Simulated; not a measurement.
Crystal: TaCuN2.

```
Ta Cu N
1.0
     1.56800    0.90529    5.81267
    -1.56800    0.90529    5.81267
     0.00000   -1.81057    5.81267
Ta Cu N
1 1 2
Direct
  0.50000 0.50000 0.50000
  0.00000 0.00000 0.00000
  0.11900 0.11900 0.11900
  0.88100 0.88100 0.88100
```

Program: an electronic-structure code. Alike in all runs: task single point; potentials or basis built-in PAW; cell as given; k mesh 7 × 7 × 7; cutoff (eV) 420; smearing gaussian 0.05 eV.

Q: Order these runs on this cell by their pressure, lowest first.
A. level PBE; spin collinear, random start
B. level LDA+U; spin collinear, ferromagnetic start; U Cu d U = 4 eV, Ta d U = 4 eV; fixed moment (μB) 4; hubbard projectors ortho-atomic (the default); double counting fll (the default)
C. level LDA+U; spin collinear, ferromagnetic start; U Cu d U = 5 eV, Ta d U = 5 eV; hubbard projectors ortho-atomic (the default); double counting fll (the default)

A: C (17.4 GPa), A (24.3 GPa), B (32.1 GPa).

Caveats: the magnetic or orbital state may not be the lowest (some runs); the PAW data sets come from PBE, with cores solved anew for the run's functional, which leaves a small shift of forces and pressure (some runs); the starting moments weren't kept (some runs); the pressure on the cell as given is tens of GPa (some runs).

Wall times with 4 atoms in the input: PBE single point, 6.7 s; LDA+U single point (2 runs), 7.5 to 49 s each. They ran on 2 threads of Arm Neoverse V1. The times give a sense of scale, and aren't a controlled comparison. The hosts were shared with other jobs. The program was a development build.
